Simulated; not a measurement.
# MnPd (Pm-3m): reference runs

How does MnPd come out in PBE? The cell is run as given and disturbed.

Program: an electronic-structure code. These are calculated values, not measurements. Logs are shortened: lines on timing, memory, paths and dates and some standing lists are left out, and cuts for length are marked.

### Step 1. The structure

It takes space group Pm-3m (No. 221, cubic). The conventional cell has a = 3.110 Å, b = 3.110 Å, c = 3.110 Å, α = 90.00°, β = 90.00°, γ = 90.00°. Pd (site symmetry m-3m) is surrounded by 8 Mn at 2.69 Å. Around Mn (site symmetry m-3m) lie 8 Pd at 2.69 Å.

The cell comes from a database or a generator and needn't be the stable form of this composition.

### Step 2. Single point, PBE, collinear spin, ferromagnetic start

input.yaml

```yaml
crystal:
  lattice:
    - [3.11012508, 0.0, 0.0]
    - [0.0, 3.11012508, 0.0]
    - [0.0, 0.0, 3.11012508]
  atoms:
    - { symbol: Pd, position: [0.5, 0.5, 0.5] }
    - { symbol: Mn, position: [0.0, 0.0, 0.0], spin: 4.0 }
hamiltonian:
  xc: pbe
  pseudopotentials: { kind: paw }
magnetization:
  spin_polarized: true
kpoints:
  mp_grid: { grid: [9, 9, 9] }
scf:
  occupations: { method: fermi_dirac, width: 0.05 }
output:
  forces: true
  stress: true
  eigenvalues: true
  write_density: true
  write_potential: true
  elf: true
  volumetric_format: npy
```

Potentials or basis: built-in PAW.

On the command line:

```
dft run input.yaml --threads 2 --pin off --max-ram 5120MiB --backend cpu --events-out ev --progress --plain --runs-dir out
```

Log:

```text
Warning: RAYON_NUM_THREADS=2 ignored (pool sized by the plan → 2); use --threads N
Engine: dft, x86_64-unknown-linux-gnu
Pseudopotentials: kind: paw
Pseudopotential: Pd, paw, valence charge 18, recommended cutoff 420 eV (normal), Pd.paw
Pseudopotential: Mn, paw, valence charge 15, recommended cutoff 420 eV (normal), Mn.paw
Functional definition: PBE
  parameter kappa = 0.804
  parameter beta = 0.06672455060314922
  exchange = pbe_x(kappa = kappa, mu = beta*pi^2/3)
  correlation = pbe_c(beta = beta)
Crystal: 2 atoms, lattice volume = 30.084 Å³
Basis set: ecut = 420 eV, 619 PW (Γ), exchange–correlation on 48×48×48 points (8 copies of the dense FFT grid, shifted against one another)
Bands: 23, of which v1, the nominal top of the filled ones, is band 17 counted from 1 (16 counted from 0)
Symmetry: 48 space group operations
Space group: Pm-3m (ITA 221), of the structure as read, at distance tolerance 3.1e-5 Å
Magnetic group: BNS 221.92 (UNI 1594), of the structure as read, at distance tolerance 3.1e-5 Å
k-points: 35 of 729
Non-local potential: Pd, projectors of the file, l = 0: 2, l = 1: 2, l = 2: 2, l = 3: 1
Non-local potential: Mn, projectors of the file, l = 0: 3, l = 1: 2, l = 2: 3, l = 3: 1
PAW form: soft (Blöchl's): semilocal exchange-correlation on the pseudo side does not see the compensation charge
PAW one-centre angular grid: Pd, 590 points (default); XC on 64 Gauss nodes
PAW one-centre angular grid: Mn, 590 points (default); XC on 64 Gauss nodes
Initial density: superposition of atomic densities (chi_scale 0.1, normalization cell)
Starting moments: Σ|m| = 4 μB on 1 of 2 sites
Initial wavefunctions: pseudopotential atomic-orbital guess
Functional: x = pbe(κ = 0.804, μ = 0.2195149727645171), c = pbe(β = 0.06672455060314922)
SCF iter   1: F=—  HF=-10873.741985 eV  |F-HF|=—  |Δ(HF+E_count)|=         —  Δρ=1.36e-1 (↑8.38e-2 ↓1.36e-1)  dr2=2.01e1  dr2_m=2.81e-1  M=4.393 μB ∫|m|=4.409 μB  β_m=0.30  ethr=3.10e-3  ⟨swp⟩=4.9  Hψ=6162  notcnv=0
Mixer restart at iter 1: flushing history
preconditioner: auto → none  [metal: Δε(μ)=0.021 eV  Ē_g=8.144 eV  σ=0.050 eV  W_gap=0.10  n_scr=6 (ndim 8)  ℏωp=27.9 eV  f_vac=0.000  D(μ)=2.23/eV (n_scr^D=26)  sad-step TF]
SCF iter   2: F=—  HF=-10872.259486 eV  |F-HF|=—  |Δ(HF+E_count)|=    1.48e0  Δρ=5.01e-2 (↑2.86e-2 ↓5.01e-2)  dr2=2.42e0  dr2_m=8.93e-2  M=4.383 μB ∫|m|=4.418 μB  β_m=0.37  ethr=3.10e-3  ⟨swp⟩=3.0  Hψ=3674  notcnv=0  defer=40
SCF iter   3: F=—  HF=-10872.001926 eV  |F-HF|=—  |Δ(HF+E_count)|=   2.58e-1  Δρ=2.05e-2 (↑2.05e-2 ↓1.43e-2)  dr2=1.05e-1  dr2_m=4.37e-2  M=4.375 μB ∫|m|=4.430 μB  β_m=0.49  ethr=3.10e-3  ⟨swp⟩=2.3  Hψ=2847  notcnv=0  defer=48
SCF iter   4: F=—  HF=-10872.001866 eV  |F-HF|=—  |Δ(HF+E_count)|=         —  Δρ=8.43e-3 (↑5.08e-3 ↓8.43e-3)  dr2=2.26e-2  dr2_m=4.00e-3  M=4.355 μB ∫|m|=4.423 μB  β_m=0.49  ethr=3.18e-4  ⟨swp⟩=2.7  Hψ=3233  notcnv=0  defer=49
Mixer restart at iter 4: flushing history
SCF iter   5: F=—  HF=-10872.002247 eV  |F-HF|=—  |Δ(HF+E_count)|=   3.81e-4  Δρ=7.67e-3 (↑7.67e-3 ↓2.97e-3)  dr2=8.15e-3  dr2_m=6.19e-3  M=4.373 μB ∫|m|=4.446 μB  β_m=0.50  ethr=6.85e-5  ⟨swp⟩=2.0  Hψ=2934  notcnv=0  defer=50
SCF iter   6: F=—  HF=-10872.004472 eV  |F-HF|=—  |Δ(HF+E_count)|=   2.22e-3  Δρ=3.26e-3 (↑1.73e-3 ↓3.26e-3)  dr2=4.64e-3  dr2_m=6.09e-4  M=4.356 μB ∫|m|=4.433 μB  β_m=0.53  ethr=2.47e-5  ⟨swp⟩=2.2  Hψ=3129  notcnv=0  defer=50
SCF iter   7: F=—  HF=-10872.009085 eV  |F-HF|=—  |Δ(HF+E_count)|=   4.61e-3  Δρ=1.97e-3 (↑1.95e-3 ↓1.97e-3)  dr2=3.66e-3  dr2_m=4.13e-4  M=4.365 μB ∫|m|=4.444 μB  β_m=0.43  ethr=1.41e-5  ⟨swp⟩=2.0  Hψ=3046  notcnv=0  defer=50
SCF iter   8: F=—  HF=-10872.008670 eV  |F-HF|=—  |Δ(HF+E_count)|=   4.14e-4  Δρ=7.32e-4 (↑7.32e-4 ↓5.05e-4)  dr2=3.18e-5  dr2_m=9.64e-5  M=4.361 μB ∫|m|=4.442 μB  β_m=0.57  ethr=1.11e-5  ⟨swp⟩=2.0  Hψ=2069  notcnv=0  defer=50
SCF iter   9: F=—  HF=-10872.008866 eV  |F-HF|=—  |Δ(HF+E_count)|=   1.95e-4  Δρ=2.53e-4 (↑2.53e-4 ↓1.19e-4)  dr2=8.12e-6  dr2_m=8.50e-6  M=4.360 μB ∫|m|=4.442 μB  β_m=0.72  ethr=9.63e-8  ⟨swp⟩=2.0  Hψ=2450  notcnv=0  defer=50
SCF iter  10: F=—  HF=-10872.008876 eV  |F-HF|=—  |Δ(HF+E_count)|=   1.01e-5  Δρ=3.20e-5 (↑3.20e-5 ↓1.83e-5)  dr2=9.03e-8  dr2_m=1.57e-7  M=4.359 μB ∫|m|=4.442 μB  β_m=0.86  ethr=2.46e-8  ⟨swp⟩=2.3  Hψ=2380  notcnv=0  defer=50
SCF iter  11: F=—  HF=-10872.008876 eV  |F-HF|=—  |Δ(HF+E_count)|=   2.48e-7  Δρ=2.00e-6 (↑1.45e-6 ↓2.00e-6)  dr2=2.09e-10  dr2_m=7.61e-10  M=4.359 μB ∫|m|=4.442 μB  β_m=0.93  ethr=2.74e-10  ⟨swp⟩=2.0  Hψ=2528  notcnv=0  defer=50
SCF iter  12: F=-10872.008876 eV  HF=-10872.008876 eV  |F-HF|=3.64e-12  |Δ(HF+E_count)|=   2.73e-9  Δρ=1.62e-7 (↑1.38e-7 ↓1.62e-7)  dr2=1.17e-11  dr2_m=3.94e-12  M=4.359 μB ∫|m|=4.442 μB  ethr=1.00e-12  ⟨swp⟩=7.0  Hψ=8594  notcnv=0
SCF 1 converged in 12 iterations: F = -10872.008876 eV  dr2 = 1.17e-11
SCF converged after 12 iterations
Magnetization: 4.3594 μB (18.6797 up, 14.3203 down)
Absolute magnetization: 4.4423 μB (∫|ρ↑−ρ↓|, with the PAW one-centre terms)
Spin contamination: 0.0983 ħ² per cell (⟨S²⟩ above its minimum at these occupations)
Per-site moments (μB) at R_I (Å): [(0.33519803057858266, 1.1110470228936828), (3.8994935686882957, 1.1110470228936828)]
Free energy (F): -10872.008876 eV
Harris-Foulkes:  -10872.008876 eV  (|F-HF|=3.64e-12)
Internal energy: -10871.992296 eV  (E = F + TS)
E sigma→0 (E₀):  -10872.000586 eV
Entropy (-TS):   -0.016580 eV (-8.290 meV/atom)
Fermi energy:    17.325276 eV
--- Per-component energies (eV) ---
  E_band       = -399.346742
  E_kinetic    = 814.260509
  E_local      = -3725.879802  (includes V_loc(G=0)·N_el)
  E_nonlocal   = 465.157560
  E_hartree    = 1518.362222
  E_xc         = -281.022675
  E_vxc        = -355.295078  (∫ρ·V_xc dr)
  E_paw        = -5054.424260  (= ΣΔE_a)
  E_vpaw       = -634.314465  (= ΣTr[D̂ρ^β])
  E_aug_tail   = 0.000203  (compensation charges beyond the density's cutoff)
  E_ewald      = -4608.446054
  E_smearing   = -0.016580  (= −TS)
  E_closure    = -0.000000  (closes the sum)
  Σ components = -10872.008876   (vs F -10872.008876, Δ=0.00e0)
--- Forces (eV/Å), atoms counted from 1 ---
  atom   1  Pd     0.00000000     0.00000000     0.00000000
  atom   2  Mn    -0.00000000     0.00000000    -0.00000000
  max |Σ_I F_I| component: 3.77e-29 eV/Å
--- Stress (GPa, compression-positive) ---
        1.157071      -0.000000       0.000000
       -0.000000       1.157071       0.000000
        0.000000       0.000000       1.157071
  P = ⅓ Tr σ = 1.1571 GPa (11.571 kbar)
--- Band table (eV; the first three rows and the last of 70) ---
  k-point 0 ↑: bands = ["-67.5732", "-63.9513", "-33.2955", "-33.2955", "-33.2955", "-32.6565", "-32.6565", "-32.6565", "9.2613", "11.9056", "11.9056", "14.0325", "14.0325", "14.0325", "15.4869", "15.4869", "16.4758", "16.4758", "16.4758", "24.8877", "24.8877", "24.8877", "31.4045"]
  k-point 1 ↑: bands = ["-67.5728", "-63.9510", "-33.2996", "-33.2927", "-33.2927", "-32.6632", "-32.6586", "-32.6586", "9.4829", "11.9996", "12.0223", "14.0281", "14.0281", "14.0993", "15.3761", "15.5298", "16.2671", "16.2671", "16.3970", "23.6635", "25.3518", "25.3518", "31.3325"]
  k-point 2 ↑: bands = ["-67.5717", "-63.9505", "-33.3101", "-33.2855", "-33.2855", "-32.6799", "-32.6640", "-32.6640", "10.1169", "12.2716", "12.3224", "14.0302", "14.0302", "14.2927", "15.0606", "15.6520", "15.7786", "15.7786", "16.1729", "21.3735", "26.5975", "26.5975", "31.1368"]
  k-point 34 ↓: bands = ["-67.2604", "-59.6928", "-33.0158", "-33.0154", "-33.0154", "-28.5381", "-28.5381", "-28.5375", "13.0259", "13.1065", "13.1065", "15.6785", "15.6785", "16.2947", "16.8259", "16.8259", "19.7695", "19.7695", "23.5702", "24.8552", "24.8552", "25.3725", "26.3078"]
```

Wall time 4.2 s (2 threads of Intel Xeon at 2.70GHz, shared host); peak memory 0.37 GiB.

Results:

```yaml
Free_energy: -10872.0089 eV
Pressure: 1.2 GPa
Band_gap_on_the_k_mesh: none (metal or under the smearing width)
Net_moment: 4.36 μB per cell
Absolute_moment: 4.44 μB per cell
Site_moments: Pd +0.34; Mn +3.90 μB
```

Levels at points of the mesh, in eV from the Fermi level:
Spin up:
| k point | band 16 | band 17 | band 18 | band 19 | band 20 | band 21 | band 22 | band 23 |
| --- | --- | --- | --- | --- | --- | --- | --- | --- |
| (0.00, 0.00, 0.00) | -1.84 | -0.85 | -0.85 | -0.85 | 7.56 | 7.56 | 7.56 | 14.08 |
Spin down:
| k point | band 11 | band 12 | band 13 | band 14 | band 15 | band 16 | band 17 | band 18 |
| --- | --- | --- | --- | --- | --- | --- | --- | --- |
| (0.00, 0.00, 0.00) | -4.64 | -2.45 | -2.45 | -2.45 | 1.18 | 1.18 | 2.23 | 2.23 |

### Step 3. Single point, PBE, collinear spin, ferromagnetic start (atoms moved at random, drawn with an rms of 0.05 Å)

input.yaml

```yaml
crystal:
  lattice:
    - [3.11012508, 0.0, 0.0]
    - [0.0, 3.11012508, 0.0]
    - [0.0, 0.0, 3.11012508]
  atoms:
    - { symbol: Pd, position: [0.504632, 0.497612, 0.490166] }
    - { symbol: Mn, position: [0.015487, -0.023557, 0.009811], spin: 4.0 }
hamiltonian:
  xc: pbe
  pseudopotentials: { kind: paw }
magnetization:
  spin_polarized: true
kpoints:
  mp_grid: { grid: [9, 9, 9] }
scf:
  occupations: { method: fermi_dirac, width: 0.05 }
output:
  forces: true
  stress: true
  eigenvalues: true
```

Potentials or basis: built-in PAW.

On the command line:

```
dft run input.yaml --threads 2 --pin off --max-ram 5120MiB --backend cpu --events-out ev --progress --plain --runs-dir out
```

It took 54 s on 2 threads of Intel Xeon at 2.70GHz, shared host; peak memory 0.75 GiB.

The run converged. Its results:

```
Free energy            : -10871.9845 eV
Pressure               : 1.6 GPa
Largest force          : 0.512 eV/Å
Band gap on the k mesh : none (metal or under the smearing width)
Net moment             : 4.35 μB per cell
Absolute moment        : 4.43 μB per cell
Site moments           : Pd +0.34; Mn +3.85 μB
```

Forces on the atoms (eV/Å):
```
Pd   0.182 -0.351  0.326
Mn  -0.182  0.351 -0.326
```

Stress tensor (GPa, compression positive):
```
 1.75 -0.19  0.18
-0.19  1.52 -0.35
 0.18 -0.35  1.56
```

Levels at points of the mesh, in eV from the Fermi level:
Spin up:
```tsv
k point	band 16	band 17	band 18	band 19	band 20	band 21	band 22	band 23
(0.00, 0.00, 0.00)	-1.83	-0.87	-0.87	-0.82	7.58	7.60	7.60	14.06
```
Spin down:
| k point | band 10 | band 11 | band 12 | band 13 | band 14 | band 15 | band 16 | band 17 | band 18 | band 19 |
| --- | --- | --- | --- | --- | --- | --- | --- | --- | --- | --- |
| (0.00, 0.00, 0.00) | -4.65 | -4.64 | -2.47 | -2.44 | -2.44 | 1.16 | 1.17 | 2.21 | 2.21 | 2.24 |
